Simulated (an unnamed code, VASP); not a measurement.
**MgTe: VASP beside the unnamed code**

INCAR

```
SYSTEM = MgTe
PREC     = Accurate       ! precision mode
ENCUT    = 520            ! plane-wave cutoff, eV
EDIFF    = 1E-6           ! SCF threshold, eV
ISMEAR   = -1             ! smearing method
SIGMA    = 0.05           ! smearing width, eV
LREAL    = .False.        ! projectors in reciprocal space
LASPH    = .True.         ! aspherical terms in the spheres
NELM     = 60             ! most SCF steps
ALGO     = Normal         ! electronic algorithm
ISIF     = 2              ! what is computed and relaxed
LWAVE    = .False.        ! write WAVECAR
LCHARG   = .False.        ! write CHGCAR
LNONCOLLINEAR= .True.         ! non-collinear magnetism
MAGMOM   = 0 0 0 0 0 0 0 0 0 0 0 0 ! initial moments
LORBIT   = 11             ! projections on sites
LSORBIT  = .True.         ! spin-orbit coupling
GGA_COMPAT= .False.      
GGA      = PE             ! functional
```

File KPOINTS:

```
regular mesh
0
Gamma
  5 5 3
  0 0 0
```

Contents of POSCAR:

```
MgTe
1.0
    4.5200000000      0.0000000000      0.0000000000
   -2.2600000000      3.9144348251      0.0000000000
    0.0000000000      0.0000000000      7.3300000000
Te Mg
2 2
Direct
    0.6666666667      0.3333333333      0.8850000000
    0.3333333333      0.6666666667      0.3850000000
    0.6666666667      0.3333333333      0.5000000000
    0.3333333333      0.6666666667      0.0000000000
```

Contents of KPOINTS_OPT:

```
path GMKGALHA,LM,KH
15
line-mode
reciprocal
 0.0000000000  0.0000000000  0.0000000000  G
 0.5000000000  0.0000000000  0.0000000000  M

 0.5000000000  0.0000000000  0.0000000000  M
 0.3333333333  0.3333333333  0.0000000000  K

 0.3333333333  0.3333333333  0.0000000000  K
 0.0000000000  0.0000000000  0.0000000000  G

 0.0000000000  0.0000000000  0.0000000000  G
 0.0000000000  0.0000000000  0.5000000000  A

 0.0000000000  0.0000000000  0.5000000000  A
 0.5000000000  0.0000000000  0.5000000000  L

 0.5000000000  0.0000000000  0.5000000000  L
 0.3333333333  0.3333333333  0.5000000000  H

 0.3333333333  0.3333333333  0.5000000000  H
 0.0000000000  0.0000000000  0.5000000000  A

 0.5000000000  0.0000000000  0.5000000000  L
 0.5000000000  0.0000000000  0.0000000000  M

 0.3333333333  0.3333333333  0.0000000000  K
 0.3333333333  0.3333333333  0.5000000000  H
```

The input input.yaml:

```yaml
crystal:
  lattice:
    - [4.52, 0.0, 0.0]
    - [-2.26, 3.9144348251, 0.0]
    - [0.0, 0.0, 7.33]
  atoms:
    - { symbol: Te, position: [0.6666666667, 0.3333333333, 0.885] }
    - { symbol: Te, position: [0.3333333333, 0.6666666667, 0.385] }
    - { symbol: Mg, position: [0.6666666667, 0.3333333333, 0.5] }
    - { symbol: Mg, position: [0.3333333333, 0.6666666667, 0.0] }
hamiltonian:
  xc: pbe
  pseudopotentials: { kind: paw_fr }
magnetization:
  noncollinear: true
  spin_orbit: true
kpoints:
  mp_grid: { grid: [5, 5, 3] }
  band_path:
    path:
      - [[0.0, 0.0, 0.0], [0.5, 0.0, 0.0], [0.3333333333, 0.3333333333, 0.0], [0.0, 0.0, 0.0], [0.0, 0.0, 0.5], [0.5, 0.0, 0.5], [0.3333333333, 0.3333333333, 0.5], [0.0, 0.0, 0.5]]
      - [[0.5, 0.0, 0.5], [0.5, 0.0, 0.0]]
      - [[0.3333333333, 0.3333333333, 0.0], [0.3333333333, 0.3333333333, 0.5]]
    npoints: 14
scf:
  occupations: { method: fermi_dirac, width: 0.05 }
  n_extra_bands: 10
output:
  forces: true
  stress: true
  eigenvalues: true
  fatbands: true
  write_density: true
  write_potential: true
  elf: true
  volumetric_format: npy
```

Alike in both runs: task band structure; functional PBE; k mesh 5 × 5 × 3; occupations fermi-dirac, width 0.05 eV; spin-orbit coupling, no magnetisation.

```csv
,VASP,unnamed code
version,VASP 6.6.1,unnamed code
potentials or method,"VASP PAW PBE potentials, release 64 (Te, Mg)",unnamed-code PAW
plane-wave cutoff (eV),520,420
valence electrons in the cell,16,52
```

VASP gave:

```
gap on the k mesh at the Fermi level (eV)       : 2.33
least direct gap on the mesh (eV)               : 2.33
gap along the band path (eV)                    : 2.33
pressure (GPa)                                  : 2.5
largest component of the traceless stress (GPa) : 0.95
rms of the force components (eV/Å)              : 0.136
```

Q: Estimate the unnamed code's values.

A: gap on the k mesh at the Fermi level (eV): 2.34; least direct gap on the mesh (eV): 2.34; gap along the band path (eV): 2.34; pressure (GPa): 2.4; largest component of the traceless stress (GPa): 0.94; rms of the force components (eV/Å): 0.134.

Atom by atom the forces differ by 0.001 eV/Å (rms over components). The two sets of potentials don't hold the same shells in valence.

Time and hardware:

- unnamed code: 169 s of wall time on 1 thread of an Intel Xeon at 2.3 GHz, started by `dft run input.yaml --threads 1 --pin off --max-ram 3584MiB --backend cpu --events-out ev --progress --plain --runs-dir out`.

Each time is that of a single run on a shared host, so it is rough. A time includes anything else that the run computed. The unnamed code was a development build. These times show the scale of the cost.
